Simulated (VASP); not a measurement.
# NiH (I4/mmm) in VASP: further runs

One crystal, NiH, is run at these levels: PBEsol; tasks: single point.

Program: VASP 6.6.1. These are calculated values, not measurements. Logs are shortened: lines on timing, memory, paths and dates and some standing lists are left out, and cuts for length are marked.

**1. The cell of the first run**

Symmetry: I4/mmm, No. 139, tetragonal system. Conventional cell: a = 2.535 Å, b = 2.535 Å, c = 3.677 Å, α = 90.00°, β = 90.00°, γ = 90.00°. Ni (site symmetry 4/mmm) has 6 H at 1.79 to 1.84 Å as nearest neighbours. H (site symmetry 4/mmm) is surrounded by 6 Ni at 1.79 to 1.84 Å.

The cell comes from a database or a generator and needn't be the stable form of this composition.

**2. Single point, PBEsol (strain -0.025 along x and y, +0.000 along z, atoms carried along)**

Contents of INCAR:

```
  PREC = Accurate
  ENCUT = 520
  EDIFF = 1E-6
  ISMEAR = 0
  SIGMA = 0.15
  LREAL = F
  LASPH = T
  NELM = 100
  ALGO = Normal
  ISIF = 2
  LWAVE = F
  LCHARG = T
  GGA = PS
  LELF = T
  LVHAR = T
  NBANDS = 12
```

Contents of KPOINTS:

```
Automatic mesh
0
Gamma
  22 22 22
```

Contents of POSCAR:

```
NiH
1.0
    0.0000000000      1.7927044646      1.8386712457
    1.7927044646      0.0000000000      1.8386712457
    1.7927044646      1.7927044646      0.0000000000
Ni H
1 1
Direct
    0.0000000000      0.0000000000      0.0000000000
    0.5000000000      0.5000000000      0.5000000000
```

Potentials or basis: VASP PAW PBE potentials, release 64 (Ni, H).

The run is started by

```console
$ cat potpaw_PBE.64/Ni/POTCAR potpaw_PBE.64/H/POTCAR > POTCAR
$ mpirun -np 1 vasp_std > vasp.out
```

OUTCAR:

```text
PREC = Accurate
   ENCUT = 520
   EDIFF = 1E-6
   ISMEAR = 0
   LREAL = F
   LASPH = T
   NELM = 100
   ISIF = 2
   GGA = PS

 ion  position               nearest neighbor table
   1  0.000  0.000  0.000-   2 1.79   2 1.79   2 1.79   2 1.79   2 1.84   2 1.84
   2  0.500  0.500  0.500-   1 1.79   1 1.79   1 1.79   1 1.79   1 1.84   1 1.84

  LATTYP: Found a body centered tetragonal cell.
 ALAT       =     2.5352669672
 C/A-ratio  =     1.4504754486

  Lattice vectors:

 A1 = (  -1.7927044646,   0.0000000000,   1.8386712457)
 A2 = (   1.7927044646,   0.0000000000,   1.8386712457)
 A3 = (   0.0000000000,   1.7927044646,  -1.8386712457)

Analysis of symmetry for initial positions (statically):
=====================================================================
 Subroutine PRICEL returns:
 Original cell was already a primitive cell.

 Routine SETGRP: Setting up the symmetry group for a
 body centered tetragonal supercell.

 Subroutine GETGRP returns: Found 16 space group operations
 (whereof 16 operations were pure point group operations)
 out of a pool of 16 trial point group operations.

The static configuration has the point symmetry D_4h.

Analysis of symmetry for dynamics (positions and initial velocities):
=====================================================================
 Subroutine PRICEL returns:
 Original cell was already a primitive cell.

 Routine SETGRP: Setting up the symmetry group for a
 body centered tetragonal supercell.

 Subroutine GETGRP returns: Found 16 space group operations
 (whereof 16 operations were pure point group operations)
 out of a pool of 16 trial point group operations.

The dynamic configuration has the point symmetry D_4h.

 Subroutine INISYM returns: Found 16 space group operations
 (whereof 16 operations are pure point group operations),
 and found     1 'primitive' translations

----------------------------------------------------------------------------------------

                                     Primitive cell

  volume of cell :      11.8182

  direct lattice vectors                    reciprocal lattice vectors
     0.000000000  1.792704465  1.838671246    -0.278908214  0.278908214  0.271935508
     1.792704465  0.000000000  1.838671246     0.278908214 -0.278908214  0.271935508
     1.792704465  1.792704465  0.000000000     0.278908214  0.278908214 -0.271935508

  length of vectors
     2.567976099  2.567976099  2.535266967     0.479091332  0.479091332  0.479091332

  position of ions in fractional coordinates (direct lattice)
     0.000000000  0.000000000  0.000000000
     0.500000000  0.500000000  0.500000000

  ion indices of the primitive-cell ions
   primitive index   ion index
                 1           1
                 2           2

----------------------------------------------------------------------------------------

 KPOINTS: Automatic mesh

Automatic generation of k-mesh.
 Grid dimensions read from file:
 generate k-points for:   22   22   22

 Generating k-lattice:

  Cartesian coordinates                     Fractional coordinates (reciprocal lattice)
    -0.012677646  0.012677646  0.012360705     0.045454545  0.000000000  0.000000000
     0.012677646 -0.012677646  0.012360705     0.000000000  0.045454545  0.000000000
     0.012677646  0.012677646 -0.012360705    -0.000000000 -0.000000000  0.045454545

  Length of vectors
     0.021776879  0.021776879  0.021776879

  Shift w.r.t. Gamma in fractional coordinates (k-lattice)
     0.000000000  0.000000000  0.000000000

 Subroutine IBZKPT returns following result:
 ===========================================

 Found    834 irreducible k-points:

 Following reciprocal coordinates:
            Coordinates               Weight
  0.000000  0.000000  0.000000      1.000000
  0.045455 -0.000000  0.000000      8.000000
  0.090909 -0.000000  0.000000      8.000000
  0.136364  0.000000  0.000000      8.000000
  0.181818  0.000000  0.000000      8.000000
  0.227273 -0.000000  0.000000      8.000000
[... 16 lines left out ...]
  0.500000  0.045455  0.000000      8.000000
 -0.454545  0.045455  0.000000      8.000000
 [... further k-points ...]
   k-points           NKPTS =    834   k-points in BZ     NKDIM =    834   number of bands    NBANDS=     12
   number of dos      NEDOS =    301   number of ions     NIONS =      2
   total plane-waves  NPLWV =   8000
   dimension x,y,z NGX =    20 NGY =   20 NGZ =   20
   dimension x,y,z NGXF=    40 NGYF=   40 NGZF=   40
   ions per type =               1   1
   NGX,Y,Z   is equivalent  to a cutoff of  12.95, 12.95, 13.11 a.u.
   NGXF,Y,Z  is equivalent  to a cutoff of  25.90, 25.90, 26.23 a.u.
 SYSTEM =  unknown system
   PREC   = accura    normal or accurate (medium, high low for compatibility)
   ISTART =      0    job   : 0-new  1-cont  2-samecut
   ICHARG =      2    charge: 1-file 2-atom 10-const
   ISPIN  =      1    spin polarized calculation?
   LNONCOLLINEAR =      F non collinear calculations
   LSORBIT =      F    spin-orbit coupling
   LASPH  =      T    aspherical Exc in radial PAW
   ENCUT  =  520.0 eV  38.22 Ry    6.18 a.u.   4.77  4.77  4.71*2*pi/ulx,y,z
   NELM   =    100;   NELMIN=  2; NELMDL= -5     # of ELM steps
   EDIFF  = 0.1E-05   stopping-criterion for ELM
   LREAL  =      F    real-space projection
   EDIFFG = 0.1E-04   stopping-criterion for IOM
   NSW    =      0    number of steps for IOM
   IBRION =     -1    ionic relax: 0-MD 1-quasi-New 2-CG
   NFREE  =      0    steps in history (QN), initial steepest desc. (CG)
   ISIF   =      2    stress and relaxation
   ISYM   =      2    0-nonsym 1-usesym 2-fastsym
   POTIM  = 0.5000    time-step for ionic-motion
   TEBEG  =    0.0;   TEEND  =   0.0 temperature during run
   PSTRESS=    0.0 pullay stress
   NELECT =      11.0000    total number of electrons
   NUPDOWN=      -1.0000    fix difference up-down
   EMIN   =  10.00;   EMAX   =-10.00  energy-range for DOS
   EFERMI =   0.00;   METHOD = LEGACY
   ISMEAR =     0;   SIGMA  =   0.15  broadening in eV -4-tet -1-fermi 0-gaus
   EFERMI_NEDOS =   21; number of points for ismear=-14 and -15
   IALGO  =     38    algorithm
   IMIX   =      4    mixing-type and parameters
     AMIX     =   0.40;   BMIX     =  1.00
     AMIX_MAG =   1.60;   BMIX_MAG =  1.00
  volume/ion in A,a.u.               =       5.91        39.88
  Fermi-wavevector in a.u.,A,eV,Ry     =   1.598411  3.020560 34.761783  2.554919
  Thomas-Fermi vector in A             =   2.695865
   LORBIT       =      0    0 simple, 1 ext, 2 COOP (PROOUT), +10 PAW based schemes
   GGA     = PS    functional components
   LHFCALC =     F    Hartree Fock is set to
   AEXX    =    0.0000 exact exchange contribution
   IVDW    =     0    specifies the selected vdW correction
   LEPSILON=     F    determine dielectric tensor
   LRPA    =     F    only Hartree local field effects (RPA)
 non-spin polarized calculation
 Gauss-broadening in eV      SIGMA  =   0.15
  energy-cutoff  :      520.00
  volume of cell :       11.82
 maximum number of plane-waves:       334
   NGX =  9   NGY =  9   NGZ =  9

 number of electron      10.9999991 magnetization

 Free energy of the ion-electron system (eV)
  ---------------------------------------------------
  ext. energy  EPLUGINS =         0.00000000
  ---------------------------------------------------
  free energy    TOTEN  =        -9.66941444 eV

  energy without entropy =       -9.66140657  energy(sigma->0) =       -9.66541050

 E-fermi :  10.1555     XC(G=0): -13.7797

 val. band max:       10.1546239658   @ k =  -0.3636   0.1818   0.0909
 cond. band min:      10.1560952168   @ k =  -0.4545   0.0455   0.1818
 fundamental gap:      0.0014712511
 Fermi energy:        10.1555350970

 k-point     1 :       0.0000    0.0000    0.0000
  band No.  band energies     occupation
      1      -2.8808      2.00000
      2       7.7873      2.00000
      3       7.9570      2.00000
      4       7.9570      2.00000
      5       8.7563      2.00000
      6       8.8941      2.00000
      7      25.8757      0.00000
      8      31.7512      0.00000
      9      31.9720      0.00000
     10      32.1247      0.00000
     11      32.1247      0.00000
     12      37.3864      0.00000

 k-point     2 :       0.0455   -0.0000    0.0000
  band No.  band energies     occupation
      1      -2.8091      2.00000
      2       7.7899      2.00000
      3       7.9469      2.00000
      4       7.9746      2.00000
      5       8.7468      2.00000
      6       8.8815      2.00000
      7      25.4529      0.00000
      8      31.3405      0.00000
      9      31.9560      0.00000
     10      32.0747      0.00000
     11      32.2656      0.00000
     12      37.5308      0.00000

 k-point     3 :       0.0909   -0.0000    0.0000
  band No.  band energies     occupation
      1      -2.5953      2.00000
      2       7.7644      2.00000
      3       7.9443      2.00000
      4       8.0221      2.00000
      5       8.7250      2.00000
      6       8.8496      2.00000
      7      24.3740      0.00000
      8      30.2787      0.00000
      9      31.8140      0.00000
     10      31.9462      0.00000
     11      32.9527      0.00000
     12      37.9027      0.00000
[... 286 lines left out ...]
 k-point    23 :       0.5000    0.0455    0.0000
  band No.  band energies     occupation
      1       3.3213      2.00000
      2       4.9262      2.00000
      3       7.5606      2.00000
      4       7.7308      2.00000
      5       9.5939      2.00000
      6       9.6802      1.99999
      7      14.2366      0.00000
      8      23.1833      0.00000
      9      30.4985      0.00000
     10      31.0313      0.00000
     11      33.5238      0.00000
     12      34.4271      0.00000

 k-point    24 :      -0.4545    0.0455    0.0000
  band No.  band energies     occupation
      1       3.1913      2.00000
      2       5.0381      2.00000
      3       7.5663      2.00000
      4       7.7289      2.00000
      5       9.5558      2.00000
      6       9.6963      1.99999
      7      14.2920      0.00000
      8      23.1988      0.00000
      9      30.1227      0.00000
     10      31.6205      0.00000
     11      33.9054      0.00000
     12      33.9486      0.00000

 [... further k-points ...]

------------------------ aborting loop because EDIFF is reached ----------------------------------------

  FORCE on cell =-STRESS in cart. coord.  units (eV):
  Direction    XX          YY          ZZ          XY          YZ          ZX
  --------------------------------------------------------------------------------------
  -------------------------------------------------------------------------------------
  Total        0.9434961      0.9434961      0.6163270      0.0000000      0.0000000      0.0000000
  in kB      127.9084477    127.9084477     83.5545887      0.0000000      0.0000000      0.0000000
  external PRESSURE =     113.1238281 kB  Pullay stress =       0.0000000 kB

 VOLUME and BASIS-vectors are now :
 -----------------------------------------------------------------------------
  energy-cutoff  :      520.00
  volume of cell :       11.82
      direct lattice vectors                 reciprocal lattice vectors
     0.000000000  1.792704465  1.838671246    -0.278908214  0.278908214  0.271935508
     1.792704465  0.000000000  1.838671246     0.278908214 -0.278908214  0.271935508
     1.792704465  1.792704465  0.000000000     0.278908214  0.278908214 -0.271935508

 POSITION                                       TOTAL-FORCE (eV/Angst)
 -----------------------------------------------------------------------------------
      0.00000      0.00000      0.00000        -0.000000      0.000000      0.000000
      1.79270      1.79270      1.83867         0.000000     -0.000000     -0.000000
 -----------------------------------------------------------------------------------
    total drift:                                0.000000     -0.000000     -0.000000

  FREE ENERGIE OF THE ION-ELECTRON SYSTEM (eV)
  ---------------------------------------------------
  free  energy   TOTEN  =        -9.6694144407 eV

  energy  without entropy=       -9.6614065683  energy(sigma->0) =       -9.66541050
```

It took 69 s on 1 thread of Intel Xeon Platinum 8488C (Sapphire Rapids), shared host; peak memory 0.24 GiB.

Results:

```
Free energy            : -9.6694 eV
Pressure               : 11.3 GPa
Band gap on the k mesh : none (metal or under the smearing width)
```

Stress tensor (GPa, compression positive):
```
12.79  0.00  0.00
 0.00 12.79  0.00
 0.00  0.00  8.36
```

Levels at points of the mesh, in eV from the Fermi level:
```tsv
k point	band 3	band 4	band 5	band 6	band 7	band 8	band 9	band 10
(0.00, 0.00, 0.00)	-2.20	-2.20	-1.40	-1.26	15.72	21.60	21.82	21.97
(0.50, 0.00, 0.00)	-2.59	-2.46	-0.56	-0.50	4.05	13.19	21.17	21.96
(0.50, 0.50, 0.00)	-0.63	-0.29	-0.29	-0.11	3.81	11.66	11.66	15.40
(0.50, 0.00, 0.50)	-0.62	-0.33	-0.24	0.41	4.20	11.05	11.12	15.04
```

Caveat: the PAW data sets were made with another functional, which shifts forces and pressure a little. Spin polarisation is off, so any magnetic state and its effect on volume and gap are missing.

(Part 1 of 2 ends here.)
